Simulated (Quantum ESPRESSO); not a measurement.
# AgPd (R-3m) in Quantum ESPRESSO: reference runs

How does AgPd come out in PBE? The cell is run as given.

Program: Quantum ESPRESSO 7.5. These are calculated values, not measurements. Logs are shortened: lines on timing, memory, paths and dates and some standing lists are left out, and cuts for length are marked.

## (1) Starting point

It takes space group R-3m (No. 166, trigonal). Conventional cell: a = 2.824 Å, b = 2.824 Å, c = 13.903 Å, α = 90.00°, β = 90.00°, γ = 120.00°. Ag (site symmetry -3m) is surrounded by 6 Ag at 2.82 Å and 6 Pd at 2.83 Å. Pd (site symmetry -3m) has 6 Pd at 2.82 Å and 6 Ag at 2.83 Å as nearest neighbours.

The cell comes from a database or a generator and needn't be the stable form of this composition.

## (2) Single point, PBE

pw.in

```
&CONTROL
  calculation = 'scf'
  prefix = 'pwscf'
  outdir = './tmp'
  pseudo_dir = './pseudo'
  tprnfor = .true.
  tstress = .true.
  disk_io = 'low'
/
&SYSTEM
  ibrav = 0
  celldm(1) = 8
  nat = 2
  ntyp = 2
  ecutwfc = 60
  nbnd = 27
  occupations = 'smearing'
  smearing = 'fd'
  degauss = 0.00367493
/
&ELECTRONS
  conv_thr = 4d-10
  electron_maxstep = 120
  mixing_beta = 0.5
/
ATOMIC_SPECIES
Ag   107.8682 Ag_ONCV_PBE-1.0.oncvpsp.upf
Pd   106.4200 Pd_ONCV_PBE-1.0.oncvpsp.upf
CELL_PARAMETERS alat
  0.3335231532814   0.1925596823248   1.0947077933477
 -0.3335231532814   0.1925596823248   1.0947077933477
  0.0000000000000  -0.3851193646496   1.0947077933477
ATOMIC_POSITIONS crystal
Ag     0.0000000000    0.0000000000    0.0000000000
Pd     0.5000000000    0.5000000000    0.5000000000
K_POINTS automatic
11 11 11 0 0 0
```

pp_density.in

```
&INPUTPP
  prefix = 'pwscf'
  outdir = './tmp'
  filplot = 'density.dat'
  plot_num = 0
/
&PLOT
  nfile = 1
  filepp(1) = 'density.dat'
  iflag = 3
  output_format = 6
  fileout = 'density.cube'
/
```

pp_potential.in

```
&INPUTPP
  prefix = 'pwscf'
  outdir = './tmp'
  filplot = 'potential.dat'
  plot_num = 11
/
&PLOT
  nfile = 1
  filepp(1) = 'potential.dat'
  iflag = 3
  output_format = 6
  fileout = 'potential.cube'
/
```

pp_elf.in

```
&INPUTPP
  prefix = 'pwscf'
  outdir = './tmp'
  filplot = 'elf.dat'
  plot_num = 8
/
&PLOT
  nfile = 1
  filepp(1) = 'elf.dat'
  iflag = 3
  output_format = 6
  fileout = 'elf.cube'
/
```

Potentials or basis: SSSP 1.3 efficiency PBE.

Run with:

```bash
> OMP_NUM_THREADS=1 mpirun -n 2 pw.x -nk 2 -in pw.in > pw.out
> OMP_NUM_THREADS=1 mpirun -n 1 pp.x -in pp_density.in > pp_density.out
> OMP_NUM_THREADS=1 mpirun -n 1 pp.x -in pp_potential.in > pp_potential.out
> OMP_NUM_THREADS=1 mpirun -n 1 pp.x -in pp_elf.in > pp_elf.out
```

pw.out:

```text
This program is part of the open-source Quantum ESPRESSO suite
     for quantum simulation of materials; please cite
         "P. Giannozzi et al., J. Phys.:Condens. Matter 21 395502 (2009);
         "P. Giannozzi et al., J. Phys.:Condens. Matter 29 465901 (2017);
         "P. Giannozzi et al., J. Chem. Phys. 152 154105 (2020);
     in publications or presentations arising from this work. More details at

     Message from routine setup:
     using ibrav=0 with symmetry is DISCOURAGED, use correct ibrav instead

     K-points division:     npool     =       2
     Subspace diagonalization in iterative solution of the eigenvalue problem:
     a serial algorithm will be used

     G-vector sticks info
     --------------------
     sticks:   dense  smooth     PW     G-vecs:    dense   smooth      PW
     Sum         903     903    307                13567    13567    2701

     Using Slab Decomposition

     bravais-lattice index     =            0
     lattice parameter (alat)  =       8.0000  a.u.
     unit-cell volume          =     215.9786 (a.u.)^3
     number of atoms/cell      =            2
     number of atomic types    =            2
     number of electrons       =        37.00
     number of Kohn-Sham states=           27
     kinetic-energy cutoff     =      60.0000  Ry
     charge density cutoff     =     240.0000  Ry
     scf convergence threshold =      4.0E-10
     mixing beta               =       0.5000
     number of iterations used =            8  plain     mixing
     Exchange-correlation= PBE
                           (   1   4   3   4   0   0   0)

     celldm(1)=   8.000000  celldm(2)=   0.000000  celldm(3)=   0.000000
     celldm(4)=   0.000000  celldm(5)=   0.000000  celldm(6)=   0.000000

     crystal axes: (cart. coord. in units of alat)
               a(1) = (   0.333523   0.192560   1.094708 )
               a(2) = (  -0.333523   0.192560   1.094708 )
               a(3) = (   0.000000  -0.385119   1.094708 )

     reciprocal axes: (cart. coord. in units 2 pi/alat)
               b(1) = (  1.499146  0.865533  0.304495 )
               b(2) = ( -1.499146  0.865533  0.304495 )
               b(3) = ( -0.000000 -1.731065  0.304495 )

     PseudoPot. # 1 for Ag read from file:
     Ag_ONCV_PBE-1.0.oncvpsp.upf
     Pseudo is Norm-conserving, Zval = 19.0
     Generated using ONCVPSP code by D. R. Hamann
     Using radial grid of 1398 points,  6 beta functions with:
                l(1) =   0
                l(2) =   0
                l(3) =   1
                l(4) =   1
                l(5) =   2
                l(6) =   2

     PseudoPot. # 2 for Pd read from file:
     Pd_ONCV_PBE-1.0.oncvpsp.upf
     Pseudo is Norm-conserving, Zval = 18.0
     Generated using ONCVPSP code by D. R. Hamann
     Using radial grid of 1410 points,  6 beta functions with:
                l(1) =   0
                l(2) =   0
                l(3) =   1
                l(4) =   1
                l(5) =   2
                l(6) =   2

     atomic species   valence    mass     pseudopotential
     Ag               19.00   107.86820     Ag( 1.00)
     Pd               18.00   106.42000     Pd( 1.00)

     12 Sym. Ops., with inversion, found

   Cartesian axes

     site n.     atom                  positions (alat units)
         1        Ag     tau(   1) = (   0.0000000   0.0000000   0.0000000  )
         2        Pd     tau(   2) = (   0.0000000   0.0000000   1.6420617  )

     number of k points=   146  Fermi-Dirac smearing, width (Ry)=  0.0037

     Number of k-points >= 100: set verbosity='high' to print them.

     Dense  grid:    13567 G-vectors     FFT dimensions: (  45,  45,  45)

     Initial potential from superposition of free atoms

     starting charge      36.9994, renormalised to      37.0000
     Starting wfcs are   20 randomized atomic wfcs +    7 random wfcs

     Self-consistent Calculation

     iteration #  1     ecut=    60.00 Ry     beta= 0.50
     Davidson diagonalization with overlap
     ethr =  1.00E-02,  avg # of iterations =  4.4

     Threshold (ethr) on eigenvalues was too large:
     Diagonalizing with lowered threshold

     Davidson diagonalization with overlap
     ethr =  4.63E-04,  avg # of iterations =  1.3

     total energy              =    -540.46908716 Ry
     estimated scf accuracy    <       0.17044190 Ry

     iteration #  2     ecut=    60.00 Ry     beta= 0.50
     Davidson diagonalization with overlap
     ethr =  4.61E-04,  avg # of iterations =  2.4

     total energy              =    -540.47666879 Ry
     estimated scf accuracy    <       0.43094684 Ry

     iteration #  3     ecut=    60.00 Ry     beta= 0.50
     Davidson diagonalization with overlap
     ethr =  4.61E-04,  avg # of iterations =  2.0

     total energy              =    -540.54431491 Ry
     estimated scf accuracy    <       0.00453430 Ry

     iteration #  4     ecut=    60.00 Ry     beta= 0.50
     Davidson diagonalization with overlap
     ethr =  1.23E-05,  avg # of iterations =  2.4

     total energy              =    -540.54497461 Ry
     estimated scf accuracy    <       0.00025640 Ry

     iteration #  5     ecut=    60.00 Ry     beta= 0.50
     Davidson diagonalization with overlap
     ethr =  6.93E-07,  avg # of iterations =  2.6

     total energy              =    -540.54500538 Ry
     estimated scf accuracy    <       0.00000455 Ry

     iteration #  6     ecut=    60.00 Ry     beta= 0.50
     Davidson diagonalization with overlap
     ethr =  1.23E-08,  avg # of iterations =  2.0

     total energy              =    -540.54500633 Ry
     estimated scf accuracy    <       0.00000054 Ry

     iteration #  7     ecut=    60.00 Ry     beta= 0.50
     Davidson diagonalization with overlap
     ethr =  1.47E-09,  avg # of iterations =  1.4

     total energy              =    -540.54500639 Ry
     estimated scf accuracy    <       0.00000006 Ry

     iteration #  8     ecut=    60.00 Ry     beta= 0.50
     Davidson diagonalization with overlap
     ethr =  1.55E-10,  avg # of iterations =  1.7

     total energy              =    -540.54500640 Ry
     estimated scf accuracy    <          8.5E-10 Ry

     iteration #  9     ecut=    60.00 Ry     beta= 0.50
     Davidson diagonalization with overlap
     ethr =  2.29E-12,  avg # of iterations =  2.0

     End of self-consistent calculation

     Number of k-points >= 100: set verbosity='high' to print the bands.

     the Fermi energy is    18.4399 ev

!    total energy              =    -540.54500640 Ry
     estimated scf accuracy    <          6.1E-11 Ry
     smearing contrib. (-TS)   =      -0.00052601 Ry
     internal energy E=F+TS    =    -540.54448039 Ry

     The total energy is F=E-TS. E is the sum of the following terms:
     one-electron contribution =    -187.95482433 Ry
     hartree contribution      =     114.65336311 Ry
     xc contribution           =     -51.96620448 Ry
     ewald contribution        =    -415.27681470 Ry

     convergence has been achieved in   9 iterations

     Forces acting on atoms (cartesian axes, Ry/au):

     atom    1 type  1   force =     0.00000000    0.00000000    0.00000000
     atom    2 type  2   force =    -0.00000000   -0.00000000   -0.00000000

     Total force =     0.000000     Total SCF correction =     0.000000

     Computing stress (Cartesian axis) and pressure

          total   stress  (Ry/bohr**3)                   (kbar)     P=       31.99
   0.00022093   0.00000000   0.00000000           32.50        0.00        0.00
   0.00000000   0.00022093   0.00000000            0.00       32.50        0.00
  -0.00000000  -0.00000000   0.00021058           -0.00       -0.00       30.98

=------------------------------------------------------------------------------=
   JOB DONE.
=------------------------------------------------------------------------------=
```

Wall time 61 s (2 MPI ranks of Intel Xeon 6975P-C (Granite Rapids), shared host); peak memory 0.22 GiB.

What came out:

| Quantity | Value |
| --- | --- |
| Free energy | -7354.4895 eV |
| Pressure | 3.2 GPa |
| Band gap on the k mesh | none (metal or under the smearing width) |

Stress tensor (GPa, compression positive):
```
3.25 0.00 0.00
0.00 3.25 0.00
0.00 0.00 3.10
```
